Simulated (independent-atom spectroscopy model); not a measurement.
**Neutron scattering length density of CaZnSO**

Material: CaZnSO, density 3.58 g/cm³ (from a DFT-relaxed cell). Computed from tabulated neutron scattering lengths and cross sections; absorption goes as the wavelength, and magnetic scattering is left out.

Wavelength 4.75 Å.

```
Scattering length density                                : 2.67 × 10⁻⁶ Å⁻²
Critical q                                               : 0.0116 Å⁻¹
Absorption coefficient                                   : 0.0768 cm⁻¹
Incoherent coefficient                                   : 0.00188 cm⁻¹
N × coherent cross section (no crystal structure)        : 0.170 cm⁻¹
1/e length, absorption and incoherent                    : 127 mm
X-ray scattering length density at Cu Kα (rₑNΣf₁, Henke) : 29.0 × 10⁻⁶ Å⁻²
```
